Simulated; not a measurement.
Structure: GaAs (P6_3mc) from a database structure, at its r2SCAN minimum. The symmetry is P6_3mc (No. 186, hexagonal); a = 3.995 Å, c = 6.583 Å in the conventional setting, 22.75 Å³ an atom. Around Ga lie 4 As at 2.45–2.46 Å; around As lie 4 Ga at 2.45–2.46 Å.

```
Ga As
1.0
     3.99491    0.00000    0.00000
    -1.99745    3.45969    0.00000
     0.00000    0.00000    6.58303
Ga As
2 2
Direct
  0.33333 0.66667 0.00005
  0.66667 0.33333 0.50005
  0.33333 0.66667 0.37395
  0.66667 0.33333 0.87395
```

The questions ask for values computed with an electronic-structure code on this geometry. Non-magnetic throughout; all numbers are computed.

Question: Is there a gap with r2SCAN, and of what kind?

Answer: The r2SCAN gap is direct at Γ: 0.97 eV.

Question: What does PBE give for the gap (12×12×4 mesh)?

Answer: With PBE the gap is 0.47 eV and direct, at Γ. The gap differs by -0.50 eV from r2SCAN's.

Question: How does the gap change from r2SCAN to PBE+SOC (12×12×4)?

Answer: With PBE+SOC the gap is 0.36 eV and direct, at Γ. Spin-orbit coupling itself accounts for -0.11 eV. The gap differs by -0.61 eV from r2SCAN's.

Question: Estimate the gap with HSE06 on 6×6×4.

Answer: With HSE06 the gap is 1.36 eV and direct, at Γ. The gap differs by +0.39 eV from r2SCAN's.

Question: How does the gap change from r2SCAN to PBE0 (6×6×4)?

Answer: PBE0 gives a direct gap of 1.94 eV at Γ. The gap differs by +0.97 eV from r2SCAN's.

Question: Roughly how does the cost of the PBE0 run (6×6×4) compare with r2SCAN's (12×12×4)?

Answer: About 7 times as much (11 core-minutes against 90 core-seconds, on 2 threads of Arm Neoverse N1, with other jobs on the host).

Question: Going by these computed values, what does each step up buy?

Answer: r2SCAN covers 56 % of the step from PBE to HSE06, while HSE06 needs about 7 times r2SCAN's cost (on a coarser mesh). Spin-orbit coupling moves the least or the direct gap by up to 0.11 eV, so it has to be included where a tenth of an eV counts. All these functionals give a gap of the same kind, direct.

Only the levels marked +SOC include spin-orbit coupling.

The meshes of the hybrids are coarse, so their gaps aren't converged to the digits shown.
